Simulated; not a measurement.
Input and command of a calculation (plane waves; scalar-relativistic PAW potentials unless the input names others):

```yaml
crystal:
  lattice:
    - [2.1437522612, 3.7130878354, 0.0]
    - [0.0, 0.0, 6.9969142453]
    - [6.4312567838, -3.7130878353, 0.0]
  atoms:
    - { symbol: Cd, position: [0.0, 0.4891839615, 0.0] }
    - { symbol: Cd, position: [0.5, 0.4891839615, 0.5] }
    - { symbol: Cd, position: [0.5, 0.0104719601, 0.8333333333] }
    - { symbol: Cd, position: [0.0, 0.0104719601, 0.3333333333] }
    - { symbol: Se, position: [0.5, 0.6263496719, 0.8333333333] }
    - { symbol: Se, position: [0.0, 0.6263496719, 0.3333333333] }
    - { symbol: S, position: [0.0, 0.1219934065, 0.0] }
    - { symbol: S, position: [0.5, 0.1219934065, 0.5] }
basis:
  ecutwfc: 420
kpoints:
  mp_grid: { grid: [6, 4, 4] }
  KSPACING: 60
hamiltonian:
  xc: pbe
scf:
  occupations: { method: gaussian, width: 0.02 }
  max_iter: 60
output:
  forces: true
  eigenvalues: true
  stress: true
```

```bash
dft run input.yaml --threads 1 --pin off --max-ram 2560MiB --backend cpu --events-out ev --progress --plain --runs-dir out
```

Task: What will the program do with this input?

Result: The program refuses it, because of a keyword of another program (kpoints.KSPACING: not typed → 60). Without that key it is accepted.

Abridged log:
```
Error: YAML parse error: error: line 19 column 3: unknown field `KSPACING`, expected one of mp_grid, list, band_path, initial_grid, further_shifts
  --> <input>:19:3
   |
17 | kpoints:
18 |   mp_grid: { grid: [6, 4, 4] }
19 |   KSPACING: 60
   |   ^ unknown field `KSPACING`, expected one of mp_grid, list, band_path, initial_grid, further_shifts
20 | hamiltonian:
21 |   xc: pbe
   |
```